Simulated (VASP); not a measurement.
The system is As2Ru (Anduoite).

```
CELL_PARAMETERS angstrom
5.42790 0.00000 0.00000
0.00000 6.18340 0.00000
0.00000 0.00000 2.96850
ATOMIC_POSITIONS crystal
As 0.17000 0.36660 0.00000
As 0.83000 0.63340 0.00000
As 0.67000 0.13340 0.50000
As 0.33000 0.86660 0.50000
Ru 0.00000 0.00000 0.00000
Ru 0.50000 0.50000 0.50000
```

| Item | Value |
| --- | --- |
| Program | VASP 6.6.1 |
| Task | relaxation of cell and atoms |
| Functional | PBE |
| Potentials or basis | VASP PAW PBE potentials, release 64 (As, Ru) |
| Cutoff | 300 eV |
| k mesh | 3 × 3 × 5 |
| Occupations | gaussian, width 0.03 eV |
| Spin | no spin polarisation |

At the start: pressure 5.3 GPa; volume 16.61 Å³/atom.

Problem. Where does the relaxation end?

Solution. Over 8 steps the energy falls by 9.3 meV/atom and the volume is 17.15 Å³/atom (+3.3 %); space group Pnnm (No. 58, to 0.05 Å).

Step by step:
```tsv
step	energy change (eV)	largest force (eV/Å)	pressure (GPa)	volume (Å³)
1	0.0000	0.1921	5.31	99.63
2	0.0582	0.2250	-6.71	107.78
3	-0.0527	0.1149	-0.10	102.84
4	-0.0527	0.1147	-0.01	102.77
5	-0.0552	0.0411	0.06	102.81
6	-0.0554	0.0229	0.09	102.82
7	-0.0555	0.0082	-0.10	102.96
8	-0.0555	0.0033	-0.03	102.91
```

Final structure:
```xyz
6
Lattice="5.4758 0.0000 0.0000 0.0000 6.2375 0.0000 0.0000 0.0000 3.0131" Properties=species:S:1:pos:R:3 pbc="T T T"
As    0.9350    2.2776    0.0000
As    4.5409    3.9598    0.0000
As    3.6729    0.8411    1.5065
As    1.8030    5.3964    1.5065
Ru    0.0000    0.0000    0.0000
Ru    2.7379    3.1187    1.5065
```

Caveat: the k mesh is coarse (spacing up to 0.42 Å⁻¹), so the values aren't converged.

Run time: the PBE cell relaxation behind this (6 atoms in its input) took 34 s on 2 MPI ranks of Intel Xeon Platinum 8488C (Sapphire Rapids). Launch command: `mpirun -np 2 vasp_std > vasp.out`. The host was shared with other jobs, which can slow a run.
